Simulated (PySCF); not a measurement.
## MoP in PySCF: convergence with density cutoff

Input of the first run (density cutoff 11 Ha); the others differ in this setting and in those tied to it:

File run.py:

```python
import json
import numpy as np
from pyscf.pbc import gto, scf, dft, df

cell = gto.Cell()
cell.basis = {'Mo': 'DZVP-MOLOPT-SR-GTH-q14', 'P': 'DZVP-MOLOPT-SR-GTH-q5'}
cell.pseudo = {'Mo': 'GTH-PBE-q14', 'P': 'GTH-PBE-q5'}
cell.fromfile('MoP.xyz')
cell.ke_cutoff = 11  # hartree
cell.exp_to_discard = 0.02
cell.precision = 1e-08
cell.max_memory = 2940  # MB
cell.verbose = 4
cell.build()

res = {}
kpts = cell.make_kpts([3, 3, 2])
mf = dft.KRKS(cell, kpts, xc='pbe')
mf = mf.multigrid_numint()
mf = mf.smearing(sigma=0.00183747, method='fermi')  # hartree
mf.conv_tol = 1e-07
mf.max_cycle = 60

mf.kernel()
res.update(converged=bool(mf.converged), e_tot=mf.e_tot, nelec=cell.nelectron, nao=cell.nao, mesh=list(map(int, cell.mesh)), a=cell.lattice_vectors().tolist(), coords=cell.atom_coords().tolist(),
           mo_energy=[np.real(x).tolist() for x in mf.mo_energy], mo_occ=[np.real(x).tolist() for x in mf.mo_occ])
res.update(e_free=mf.e_free, e_zero=mf.e_zero)
res.update(kpts=cell.get_scaled_kpts(kpts).tolist())
res['parts'] = {k: float(np.real(v)) for k, v in mf.scf_summary.items() if np.isscalar(v)}
json.dump(res, open('results.json', 'w'))
if not mf.converged:
    raise SystemExit('SCF not converged')

print('levels (eV)')
for i, kp in enumerate(res['kpts'][:40]):
    print('k %7.4f %7.4f %7.4f  ' % tuple(kp), ' '.join('%.3f' % (x * 27.211386) for x in res['mo_energy'][i][:15]))

# Mulliken populations
dm, s = np.asarray(mf.make_rdm1()), np.asarray(mf.get_ovlp())
sites = cell.aoslice_by_atom()[:, 2:]
tot = np.einsum('kij,kji->i', dm, s).real / len(kpts)
res['mulliken'] = [cell.atom_charge(i) - tot[a0:a1].sum() for i, (a0, a1) in enumerate(sites)]
print('Mulliken charges', np.round(res['mulliken'], 5))
res['meta_lowdin'] = mf.mulliken_meta()[1].tolist()

mf._numint = dft.numint.KNumInt()  # the gradient code works on the uniform mesh
g = mf.nuc_grad_method()
de = g.kernel()
res['gradient'] = de.tolist()
json.dump(res, open('results.json', 'w'))
cell.verbose = 3
sigma = g.get_stress()
print('stress (hartree/bohr^3)\n', sigma)
res['stress'] = sigma.tolist()
res['done'] = True
json.dump(res, open('results.json', 'w'))
```

File MoP.xyz:

```xyz
2
Lattice="3.2230000000 0.0000000000 0.0000000000 -1.6115000000 2.7911998764 0.0000000000 0.0000000000 0.0000000000 3.1910000000" Properties=species:S:1:pos:R:3 pbc="T T T"
Mo    -0.0236503740      0.0170263192      0.0045312200
P     -0.0463789700      1.8811179919      1.5639569650
```

Potentials or basis: DZVP-MOLOPT-SR/GTH-PBE (potentials made for PBE).

Run with:

```bash
$ OMP_NUM_THREADS=2 python -u run.py > log
```

The cell isn't the ideal one: atoms moved at random.

Hardware: 2 threads of Intel(R) Xeon(R) Platinum 8259CL CPU @ 2.50GHz (Skylake/Cascade Lake) (shared host).

Problem. The values tried are 11 Ha, 19 Ha, 27 Ha, 38 Ha, 49 Ha, 61 Ha, 76 Ha, 95 Ha, 114 Ha, loosest first. From which on does the energy stay within 1 meV/atom of the tightest run that finished?

Solution. From 61 Ha on.

```csv
density cutoff,"energy less the tightest run, at zero smearing (meV/atom)",SCF cycles,CPU time (s),peak memory (GiB)
11 Ha,-3115.79,9,55,0.81
19 Ha,-429.86,10,82,1.2
27 Ha,-56.41,10,160,2.6
38 Ha,-3.12,10,220,3.6
49 Ha,1.56,10,290,4.8
61 Ha,0.98,10,370,6.2
76 Ha,0.53,10,470,7.9
95 Ha,0.07,10,720,8.9
114 Ha,0.00,10,890,9
```

The tightest run that finished is the yardstick and may itself not be fully converged.

Caveat, for the tightest run too: the k mesh is coarse (spacing up to 0.98 Å⁻¹), so the values aren't converged; the basis of atomic orbitals isn't converged, which shifts pressures, moduli and gaps.
